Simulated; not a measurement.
Method: DFT PBE, scalar-relativistic, plane waves, PAW. Settings: cutoff 420 eV, Γ-centred meshes spaced at most about 0.3 Å⁻¹, and about 0.25 Å⁻¹ or finer for metals (2π included), Gaussian smearing. Collinear spin in cells that started with moments and kept them past the coarse steps, no spin elsewhere.

Temperature and zero-point effects are left out. Lower structures may exist.

Question: Order these relaxed structures of GaFe3 by energy, lowest first, with the energy over the lowest of them.
A.

Space group Fm-3m (No. 225). a = 5.758 Å, b = 5.758 Å, c = 5.758 Å, α = 90.00°, β = 90.00°, γ = 90.00°
| atom | site | symmetry | x | y | z |
| --- | --- | --- | --- | --- | --- |
| Ga | 4a | m-3m | 0.0000 | 0.0000 | 0.0000 |
| Fe | 4b | m-3m | 0.5000 | 0.0000 | 0.0000 |
| Fe | 8c | -43m | 0.2500 | 0.2500 | 0.7500 |

B.

Space group P6/mmm (No. 191). a = 4.879 Å, b = 4.879 Å, c = 2.486 Å, α = 90.00°, β = 90.00°, γ = 120.00°
| atom | site | symmetry | x | y | z |
| --- | --- | --- | --- | --- | --- |
| Ga | 1b | 6/mmm | 0.0000 | 0.0000 | 0.5000 |
| Fe | 3f | mmm | 0.5000 | 0.0000 | 0.0000 |

C.

Space group Pm-3m (No. 221). a = 3.655 Å, b = 3.655 Å, c = 3.655 Å, α = 90.00°, β = 90.00°, γ = 90.00°
```
atom  site  symmetry       x       y       z
  Ga    1a      m-3m  0.0000  0.0000  0.0000
  Fe    3c    4/mm.m  0.0000  0.5000  0.5000
```

Answer: C (0 meV/atom), A (39 meV/atom), B (266 meV/atom). Forms: C Cu3Au (L1_2) type, Pm-3m, moments up to 2.4 μB; A BiF3 (D0_3) type, Fm-3m, moments up to 2.4 μB; B P6/mmm, moments up to 2.4 μB. Counting all near atoms (those within 1.25 times the shortest distance at each site; a plus sign parts nearer from farther groups): C has Ga 12, Fe 12; A has Ga 8+6, Fe 8+6; B has Ga 2+12, Fe 6+4.

Another magnetic order may lie lower. The Pm-3m cell at 12.2 Å³/atom was relaxed from a cell as deposited in COD. The Fm-3m cell at 11.9 Å³/atom was relaxed from a Materials Project cell. Cells relaxed within their symmetry can be saddle points. Some types were kept out of the candidates beforehand, so the set may lack a known form.

Timing: 3 of the runs behind this (PBE cell relaxation; inputs of 4 atoms) took 57 s to 3.9 min of wall time each, on one thread of Arm Neoverse V2. Launch command: `dft run input.yaml --threads 1 --pin off --max-ram 2560MiB --backend cpu --events-out ev --progress --plain --runs-dir out`. The hosts were shared, so the times are rough. The program was a development build.
